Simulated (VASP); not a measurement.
The system is TiNCl.

```
Ti N Cl
1.0
     3.25690    0.00000    0.00000
     0.00000    3.93890    0.00000
     0.00000    0.00000    7.78864
Ti N Cl
2 2 2
Direct
  0.00000 0.50000 0.09884
  0.50000 0.00000 0.90116
  0.50000 0.50000 0.95028
  0.00000 0.00000 0.04972
  0.50000 0.50000 0.33394
  0.00000 0.00000 0.66606
```

Program: VASP 6.6.1. Alike in all runs: task band structure; no spin polarisation; cell as given; k mesh 8 × 8 × 4; cutoff (eV) 520; smearing gaussian 0.03 eV.

**Question.** Order these runs on this cell by their pressure, lowest first.
A. level r2SCAN; potentials or basis VASP PAW PBE potentials, release 64 (Ti_sv, N, Cl); further INCAR settings ALGO = Normal; EDIFF = 1e-06
B. level PBEsol; potentials or basis VASP PAW PBE potentials, release 64 (Ti_sv, N, Cl); further INCAR settings ALGO = Fast; EDIFF = 1e-06
C. level LDA; potentials or basis VASP PAW LDA potentials, release 64 (Ti_sv, N, Cl); further INCAR settings ALGO = Fast; EDIFF = 1e-06

**Answer.** C (-5.2 GPa), B (-2.1 GPa), A (0.4 GPa).

Caveats: the PAW data sets were made with another functional, which shifts forces and pressure a little (some runs).

Wall time of the runs with 6 atoms in the input: PBEsol band structure, 9.2 min; LDA band structure, 9.5 min; r2SCAN band structure, 25 min. They ran on 2 MPI ranks of AMD EPYC 7R13 (Zen 3). Launch command: `mpirun -np 2 vasp_std > vasp.out`. Each time covers all that its run computed. The hosts were shared with other jobs.
